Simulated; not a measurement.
Level of theory: DFT PBE, scalar-relativistic, plane waves, PAW.

Structure of ZnSnO₃:

```
Zn Sn O
1.0
     2.67114    1.54219    4.73664
    -2.67114    1.54219    4.73664
     0.00000   -3.08437    4.73664
Zn Sn O
2 2 6
Direct
  0.28340 0.28340 0.28340
  0.78340 0.78340 0.78340
  0.00186 0.00186 0.00186
  0.50186 0.50186 0.50186
  0.89330 0.21338 0.60666
  0.60666 0.89330 0.21338
  0.21338 0.60666 0.89330
  0.10666 0.71338 0.39330
  0.71338 0.39330 0.10666
  0.39330 0.10666 0.71338
```

Settings: cutoff 420 eV, Γ-centred mesh 6×6×6 on the computed 10-atom cell, Gaussian smearing of 0.02 eV; no spin polarisation.

Levels along Γ–T–H2 | H0–L–Γ–S0 | S2–F–Γ, in eV from a zero inside the gap, sorted by energy at each point. Points in fractions of the primitive reciprocal vectors: Γ (0.000 0.000 0.000), T (-0.500 -0.500 -0.500), H2 (-0.500 -0.237 -0.763), H0 (-0.237 0.237 -0.500), L (0.000 0.000 -0.500), S0 (0.000 0.369 -0.369), S2 (-0.369 0.000 -0.631), F (-0.500 0.000 -0.500).
```csv
point,"k (1/Å, with 2π)",band 41,band 42,band 43,band 44,band 45,band 46,band 47
Γ,0.000,-1.05,-1.05,-0.55,-0.55,0.55,5.04,5.46
-,0.095,-1.03,-1.03,-0.55,-0.55,0.73,5.02,5.48
-,0.190,-0.99,-0.99,-0.56,-0.56,1.14,4.95,5.52
-,0.284,-0.96,-0.96,-0.59,-0.59,1.63,4.83,5.61
-,0.379,-0.93,-0.93,-0.63,-0.63,2.13,4.62,5.74
-,0.474,-0.90,-0.90,-0.69,-0.69,2.64,4.34,5.93
-,0.569,-0.86,-0.86,-0.75,-0.75,3.12,3.99,6.15
T,0.663,-0.81,-0.81,-0.81,-0.81,3.58,3.58,6.39
-,0.751,-0.85,-0.85,-0.80,-0.80,3.63,3.63,6.39
-,0.840,-0.96,-0.96,-0.81,-0.81,3.75,3.75,6.37
-,0.928,-1.09,-1.09,-0.82,-0.82,3.92,3.92,6.32
-,1.016,-1.19,-1.19,-0.83,-0.83,4.09,4.09,6.22
-,1.105,-1.23,-1.23,-0.83,-0.83,4.22,4.22,6.10
-,1.193,-1.21,-1.21,-0.81,-0.81,4.27,4.27,5.98
H2,1.281,-1.16,-1.16,-0.79,-0.79,4.22,4.22,5.88
H0,1.281,-1.16,-1.16,-0.79,-0.79,4.22,4.22,5.88
-,1.361,-1.13,-1.13,-0.76,-0.76,4.13,4.13,5.83
-,1.441,-1.12,-1.12,-0.75,-0.75,4.03,4.03,5.78
-,1.520,-1.15,-1.15,-0.75,-0.75,3.93,3.93,5.75
-,1.600,-1.19,-1.19,-0.76,-0.76,3.85,3.85,5.71
-,1.680,-1.23,-1.23,-0.77,-0.77,3.80,3.80,5.68
-,1.760,-1.25,-1.25,-0.77,-0.77,3.77,3.77,5.67
L,1.839,-1.26,-1.26,-0.78,-0.78,3.76,3.76,5.66
-,1.941,-1.24,-1.18,-0.80,-0.75,3.31,4.18,5.42
-,2.043,-1.18,-1.08,-0.80,-0.71,2.83,4.60,5.29
-,2.145,-1.12,-1.01,-0.79,-0.66,2.31,4.97,5.25
-,2.247,-1.08,-0.96,-0.74,-0.62,1.76,5.21,5.28
-,2.349,-1.06,-0.95,-0.67,-0.58,1.21,5.20,5.35
-,2.451,-1.05,-0.99,-0.58,-0.56,0.75,5.09,5.43
Γ,2.554,-1.05,-1.05,-0.55,-0.55,0.55,5.04,5.46
-,2.677,-1.06,-0.96,-0.61,-0.56,0.83,5.13,5.41
-,2.801,-1.08,-0.90,-0.75,-0.57,1.44,5.24,5.30
-,2.925,-1.08,-0.94,-0.81,-0.59,2.11,5.09,5.21
-,3.049,-1.10,-1.00,-0.80,-0.62,2.74,4.79,5.14
-,3.173,-1.19,-1.04,-0.78,-0.67,3.30,4.45,5.25
-,3.297,-1.29,-1.09,-0.76,-0.72,3.78,4.17,5.51
S0,3.421,-1.27,-1.14,-0.76,-0.74,3.99,4.25,5.73
S2,3.421,-1.27,-1.14,-0.76,-0.74,3.99,4.25,5.73
-,3.465,-1.31,-1.15,-0.76,-0.73,3.95,4.41,5.72
-,3.509,-1.36,-1.16,-0.76,-0.73,3.92,4.56,5.69
-,3.553,-1.41,-1.16,-0.76,-0.72,3.90,4.71,5.65
-,3.597,-1.40,-1.17,-0.76,-0.72,3.88,4.84,5.59
-,3.641,-1.39,-1.19,-0.76,-0.71,3.87,4.96,5.54
-,3.686,-1.38,-1.20,-0.77,-0.71,3.87,5.05,5.49
F,3.730,-1.38,-1.20,-0.77,-0.71,3.87,5.09,5.46
-,3.845,-1.40,-1.17,-0.82,-0.71,3.68,5.11,5.44
-,3.961,-1.36,-1.08,-0.95,-0.69,3.23,5.16,5.38
-,4.077,-1.25,-1.03,-0.94,-0.67,2.65,5.23,5.33
-,4.193,-1.17,-1.04,-0.79,-0.63,2.01,5.25,5.32
-,4.308,-1.11,-1.02,-0.67,-0.59,1.37,5.19,5.37
-,4.424,-1.06,-1.02,-0.58,-0.56,0.81,5.09,5.43
Γ,4.540,-1.05,-1.05,-0.55,-0.55,0.55,5.04,5.46
```

Cost: 1 run of about 3.2 core-minutes, on Intel Xeon Platinum 8375C (Ice Lake) (shared hosts).